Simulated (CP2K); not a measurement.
Wanted: the native input for a CP2K 2026.2 run.

```yaml
Task: single point
Functional: PBEsol
Potentials_or_basis: GTH_POTENTIALS Se GTH-PBE-q6, Cu GTH-PBE-q11; DZVP-MOLOPT-SR-GTH basis
Density_cutoff: 6123 eV
k_mesh: 6 × 6 × 6
Occupations: fermi-dirac, width 0.05 eV
Spin: no spin polarisation
Hubbard_terms: Cu d U = 2.0 eV
SCF_solver: diagonalisation with k points
Quickstep_method: GPW
EPS_DEFAULT: 1.0E-10
EPS_SCF: 1.0E-6
MAX_SCF: 100
SCF_GUESS: ATOMIC
k_points_reduced_by_the_point_group: yes
Mesh_centred_on_Gamma: yes
CHOLESKY: OFF
EPS_EIGVAL: 1.0E-7
MIXING_METHOD: BROYDEN_MIXING
MIXING_ALPHA: 0.4
NBUFFER: 8
NGRIDS: 4
Basis_sets: Se DZVP-MOLOPT-SR-GTH-q6, Cu DZVP-MOLOPT-SR-GTH-q11
Potentials: Se GTH-PBE-q6 of GTH_POTENTIALS, Cu GTH-PBE-q11 of GTH_POTENTIALS
ADDED_MOS: "[18]"
PLUS_U_METHOD: MULLIKEN
REL_CUTOFF_Ry: 60 Ry
MIXING_BETA_1/bohr: 1.5 1/bohr
CUTOFF_of_the_grids: 450 Ry
```

Cu2Se:

```
Se Cu
1.0
     4.10265    0.00000    0.00000
     2.05132    3.55300    0.00000
     2.05132    1.18433    3.34980
Se Cu
1 2
Cartesian
  0.0000 0.0000 0.0000
  2.0513 1.1843 0.8374
  6.1540 3.5530 2.5123
```

The cell comes from a database or a generator and needn't be the stable form of this composition.

These files were run (other wordings do the same):

cu2se_scf.inp

```
&GLOBAL
  PROJECT cu2se_scf
  RUN_TYPE ENERGY_FORCE
  PRINT_LEVEL LOW
&END GLOBAL
&FORCE_EVAL
  METHOD QS
  STRESS_TENSOR ANALYTICAL
  &DFT
    BASIS_SET_FILE_NAME BASIS_MOLOPT
    POTENTIAL_FILE_NAME GTH_POTENTIALS
    PLUS_U_METHOD MULLIKEN
    &MGRID
      CUTOFF 450
      REL_CUTOFF 60
      NGRIDS 4
    &END MGRID
    &QS
      METHOD GPW
      EPS_DEFAULT 1.0E-10
    &END QS
    &KPOINTS
      SCHEME MONKHORST-PACK 6 6 6
      GAMMA_CENTERED T
      SYMMETRY T
      SYMMETRY_BACKEND SPGLIB
    &END KPOINTS
    &SCF
      SCF_GUESS ATOMIC
      EPS_SCF 1.0E-6
      MAX_SCF 100
      ADDED_MOS 18
      CHOLESKY OFF
      EPS_EIGVAL 1.0E-7
      &DIAGONALIZATION ON
        ALGORITHM STANDARD
      &END DIAGONALIZATION
      &MIXING ON
        METHOD BROYDEN_MIXING
        ALPHA 0.4
        BETA 1.5
        NBUFFER 8
      &END MIXING
      &SMEAR ON
        METHOD FERMI_DIRAC
        ELECTRONIC_TEMPERATURE [K] 580.226
      &END SMEAR
    &END SCF
    &XC
      &XC_FUNCTIONAL
        &GGA_X_PBE_SOL
        &END GGA_X_PBE_SOL
        &GGA_C_PBE_SOL
        &END GGA_C_PBE_SOL
      &END XC_FUNCTIONAL
    &END XC
    &PRINT
      &KPOINTS ON
      &END KPOINTS
      &MULLIKEN ON
      &END MULLIKEN
      &MO ON
        ENERGIES T
        OCCUPATION_NUMBERS T
        &EACH
          QS_SCF 0
        &END EACH
        ADD_LAST NUMERIC
      &END MO
      &LOWDIN ON
      &END LOWDIN
      &HIRSHFELD ON
        SHAPE_FUNCTION DENSITY
      &END HIRSHFELD
    &END PRINT
  &END DFT
  &SUBSYS
    &CELL
      ABC 4.1026462724 4.1026462724 4.1026462723
      ALPHA_BETA_GAMMA 59.9999999992 59.9999999996 59.9999999997
      PERIODIC XYZ
    &END CELL
    &COORD
      SCALED
      Se  0.0000000000 0.0000000000 0.0000000000
      Cu  0.2500000000 0.2500000000 0.2500000000
      Cu  0.7500000000 0.7500000000 0.7500000000
    &END COORD
    &KIND Se
      BASIS_SET DZVP-MOLOPT-SR-GTH-q6
      POTENTIAL GTH-PBE-q6
    &END KIND
    &KIND Cu
      BASIS_SET DZVP-MOLOPT-SR-GTH-q11
      POTENTIAL GTH-PBE-q11
      &DFT_PLUS_U
        L 2
        U_MINUS_J [eV] 2.0
      &END DFT_PLUS_U
    &END KIND
    &PRINT
      &ATOMIC_COORDINATES ON
      &END ATOMIC_COORDINATES
      &CELL ON
      &END CELL
    &END PRINT
  &END SUBSYS
  &PRINT
    &FORCES ON
    &END FORCES
    &STRESS_TENSOR ON
    &END STRESS_TENSOR
  &END PRINT
&END FORCE_EVAL
```

Potentials or basis: GTH_POTENTIALS Se GTH-PBE-q6, Cu GTH-PBE-q11; DZVP-MOLOPT-SR-GTH basis.

Run with:

```sh
$ OMP_NUM_THREADS=1 cp2k.psmp -i cu2se_scf.inp -o cu2se_scf.out
```

It gave:

```
Band gap on the k mesh : none (metal or under the smearing width)
Mulliken charges       : Se +0.23; Cu -0.12 e
Hirshfeld charges      : Se -0.14; Cu +0.07 e
```

Caveat: Mulliken charges move with the basis; the U term came out negative, which shows unphysical Mulliken occupations; this program's U acts on Mulliken populations of all basis functions of the shell, so it isn't the U of plane-wave codes; energies scatter by some meV and the pressure isn't listed; the basis of atomic orbitals isn't converged, which shifts pressures, moduli and gaps; the run has no spin polarisation; U without spin polarisation on a metal has little footing.

Run time: 110 s on 1 thread of Intel(R) Xeon(R) Platinum 8259CL CPU @ 2.50GHz (Skylake/Cascade Lake) (shared host), peak memory 0.39 GiB.
